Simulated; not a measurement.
## Cs₂ZnFeC₆N₆, one structure, two calculations

Cell: a Materials Project structure (computed, not necessarily an observed phase).

Space group Fm-3m (No. 225); a = 10.4523 Å.

| site | Wyckoff | site symmetry | x | y | z |
| --- | --- | --- | --- | --- | --- |
| Cs | 8c | -43m | 0.2500 | 0.2500 | 0.2500 |
| Zn | 4b | m-3m | 0.5000 | 0.5000 | 0.5000 |
| Fe | 4a | m-3m | 0.0000 | 0.0000 | 0.0000 |
| C | 24e | 4m.m | 0.5000 | 0.8198 | 0.5000 |
| N | 24e | 4m.m | 0.2932 | 0.5000 | 0.5000 |

One atom of each set is listed; the run and its k-mesh use a cell of 16 atoms with edges of 7.39, 7.39, 7.39 Å.

First run. The numbers come from a DFT calculation (PBE, plane waves and PAW, scalar-relativistic, collinear spin, 420 eV cutoff, Γ-centred 5×5×5 k-points, Fermi–Dirac smearing 0.05 eV). Start moments as typed (μB): 3 on each Fe, none on the rest.

```tsv
site	V_zz (10²¹ V/m²)	η
C	-5.53	0.00
N	-4.89	0.00
```

Second run. The same atoms and settings, except that the cutoff is 550 eV.

(1) Given the first result, estimate the second.

Results:

(1) 

```csv
site,V_zz,η,change of V_zz
C,-5.58,0.00,-0.05
N,-4.90,0.00,-0.01
```

The largest change of V_zz is on C, from -5.53 to -5.58. In per cent, |V_zz| changes by +1 on C, 0 on N (all sites that start above 0.5). Sites without a gradient aren't listed.

The largest force is 0.4 eV/Å, so the atoms aren't at the calculated equilibrium and relaxing them would move these values. The start moments die out, and the run ends without spin.

Of two timed runs behind this (inputs of 16 atoms), the shorter took 48 s of wall time and the longer 75 s, on one thread of Intel Xeon Platinum 8488C (Sapphire Rapids). Launch command: `dft run input.yaml --threads 1 --pin off --max-ram 2560MiB --backend cpu --events-out ev --progress --plain --runs-dir out`. The hosts were shared, so the times are rough. The program was a development build.
